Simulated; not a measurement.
**MgTe: equation of state with LDA**

The system is MgTe.

```xyz
4
Lattice="4.5200 0.0000 0.0000 -2.2600 3.9144 0.0000 0.0000 0.0000 7.3300" Properties=species:S:1:pos:R:3 pbc="T T T"
Te    2.2600    1.3048    6.4870
Te    0.0000    2.6096    2.8220
Mg    2.2600    1.3048    3.6650
Mg    0.0000    2.6096    0.0000
```

```yaml
Program: an electronic-structure code
Task: equation of state
Functional: LDA
Potentials_or_basis: all-electron LAPW, scalar-relativistic
Basis_error_allowed: 0.002 eV/atom
k_mesh: 7 × 7 × 4
Occupations: fermi-dirac, width 0.05 eV
Spin: no spin polarisation
```

```yaml
Equilibrium_volume: 32.35 Å³/atom
Bulk_modulus_at_fixed_shape_and_positions: 39 GPa
Pressure_derivative_of_the_bulk_modulus: 4.2
```

Energy against volume, from the lowest point:
```tsv
volume (Å³/atom)	energy (meV/atom)
30.477	14.37
31.126	5.90
31.774	1.23
32.423	0.00
33.071	1.86
33.720	6.52
34.368	13.69
```

All runs of the series together: 2.3 min on 2 threads of Arm Neoverse V1, with other jobs on the host.

Caveat: the cell was scaled at fixed shape and fractional positions, which overstates the stiffness of a crystal with free parameters, most of all of layers and chains. The run has no spin-orbit coupling, so splittings on Te are missing.
